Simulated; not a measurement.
A run of the program is set up as follows.

Contents of input.yaml:

```yaml
crystal:
  lattice:
    - [4.82861247, 0.0, 0.0]
    - [0.0, 4.82861247, 0.0]
    - [0.0, 0.0, 4.82861247]
  atoms:
    - { symbol: Mg, position: [0.0, 0.0, 0.0] }
    - { symbol: Mg, position: [0.5, 0.0, 0.5] }
    - { symbol: Mg, position: [0.5, 0.5, 0.0] }
    - { symbol: Mg, position: [0.0, 0.5, 0.5] }
    - { symbol: O, position: [0.58942444, 0.91057556, 0.08942444] }
    - { symbol: O, position: [0.91057556, 0.08942444, 0.58942444] }
    - { symbol: O, position: [0.08942444, 0.58942444, 0.91057556] }
    - { symbol: O, position: [0.41057556, 0.41057556, 0.41057556] }
    - { symbol: O, position: [0.58942444, 0.58942444, 0.58942444] }
    - { symbol: O, position: [0.91057556, 0.41057556, 0.08942444] }
    - { symbol: O, position: [0.08942444, 0.91057556, 0.41057556] }
    - { symbol: O, position: [0.41057556, 0.08942444, 0.91057556] }
hamiltonian:
  xc: revpbe
  pseudopotentials: { kind: paw }
  dispersion: d4
kpoints:
  mp_grid: { grid: [6, 6, 6] }
scf:
  occupations: { method: fermi_dirac, width: 0.05 }
output:
  forces: true
  stress: true
relax:
  f_tol: 0.01
  max_steps: 40
  cell: { stress_tol: 0.05 }
```

Potentials or basis: built-in PAW.

Run with:

```console
$ dft run input.yaml --threads 4 --pin off --max-ram 11264MiB --backend cpu --events-out ev --progress --plain --runs-dir out
```

Problem. Predict the relaxed cell.

Solution. a = 4.872 Å, b = 4.872 Å, c = 4.872 Å, α = 90.00°, β = 90.00°, γ = 90.00°.

Problem. Predict the band gap on the k mesh.

Solution. 3.93 eV.

Final structure:
```
CELL_PARAMETERS angstrom
4.87197 0.00000 0.00000
0.00000 4.87197 0.00000
0.00000 0.00000 4.87197
ATOMIC_POSITIONS crystal
Mg 0.00000 0.00000 0.00000
Mg 0.50000 0.00000 0.50000
Mg 0.50000 0.50000 0.00000
Mg 0.00000 0.50000 0.50000
O 0.58922 0.91078 0.08922
O 0.91078 0.08922 0.58922
O 0.08922 0.58922 0.91078
O 0.41078 0.41078 0.41078
O 0.58922 0.58922 0.58922
O 0.91078 0.41078 0.08922
O 0.08922 0.91078 0.41078
O 0.41078 0.08922 0.91078
```

Caveat: the plane-wave basis is chosen anew once the cell has moved, so the energies of steps on either side of that aren't comparable. A k mesh can miss the band edges.

The revPBE+D4 cell relaxation behind this (12 atoms in its input) needed 15 s of wall time on 4 threads of Arm Neoverse V2, with a peak memory of 0.5 GiB. The host was shared with other jobs. The program was a development build.
